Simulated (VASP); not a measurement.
A run of VASP 6.6.1 is set up as follows.

Contents of INCAR:

```
ALGO     = Normal         # electronic algorithm
EDIFF    = 1E-7           # SCF threshold, eV
ENCUT    = 520            # plane-wave cutoff, eV
ISIF     = 2              # what is computed and relaxed
ISMEAR   = 0              # smearing method
LASPH    = T              # aspherical terms in the spheres
LCHARG   = T              # write CHGCAR
LELF     = T              # ELF
LMIXTAU  = T            
LREAL    = F              # projectors in reciprocal space
LVHAR    = T            
LWAVE    = F              # write WAVECAR
METAGGA  = R2SCAN         # meta-GGA
NBANDS   = 48             # bands
NELM     = 60             # most SCF steps
PREC     = Accurate       # precision mode
SIGMA    = 0.02           # smearing width, eV
```

The input KPOINTS:

```
k-points
0
Gamma
  4 4 4
```

File POSCAR:

```
TeO2
1.0
    4.8156100000      0.0000000000      0.0000000000
    0.0000000000      4.8156100000      0.0000000000
    0.0000000000      0.0000000000      7.4391600000
Te O
4 8
Direct
    0.9826900000      0.9826900000      0.5000000000
    0.5173100000      0.4826900000      0.7500000000
    0.4826900000      0.5173100000      0.2500000000
    0.0173100000      0.0173100000      0.0000000000
    0.7509300000      0.8582500000      0.3062800000
    0.2490700000      0.1417500000      0.8062800000
    0.8582500000      0.7509300000      0.6937200000
    0.3582500000      0.7490700000      0.0562800000
    0.1417500000      0.2490700000      0.1937200000
    0.2509300000      0.6417500000      0.4437200000
    0.7490700000      0.3582500000      0.9437200000
    0.6417500000      0.2509300000      0.5562800000
```

Potentials or basis: VASP PAW PBE potentials, release 64 (Te, O).

Run with:

```console
$ cat potpaw_PBE.64/Te/POTCAR potpaw_PBE.64/O/POTCAR > POTCAR
$ mpirun -np 1 vasp_std > vasp.out
```

What does it give for the band gap on the k mesh?

3.32 eV, indirect (least direct gap 3.37 eV).

Estimate the pressure.

-1.2 GPa.

Estimate the largest force.

0.588 eV/Å.

Forces in eV/Å, atoms in the order of the input:
```
Te  -0.415 -0.415  0.000
Te   0.415 -0.415  0.000
Te  -0.415  0.415  0.000
Te   0.415  0.415  0.000
O    0.155  0.033  0.407
O   -0.155 -0.033  0.407
O    0.033  0.155 -0.407
O    0.033 -0.155  0.407
O   -0.033 -0.155 -0.407
O    0.155 -0.033 -0.407
O   -0.155  0.033 -0.407
O   -0.033  0.155  0.407
```

Caveat: the PAW data sets were made with another functional, which shifts forces and pressure a little; spin-orbit coupling is left out, which moves the levels of the heavy elements. A k mesh can miss the band edges.

The r2SCAN single point behind this (12 atoms in its input) took 4.7 min on one MPI rank of Intel Xeon 6975P-C (Granite Rapids). The host was shared with other jobs, which can slow a run.
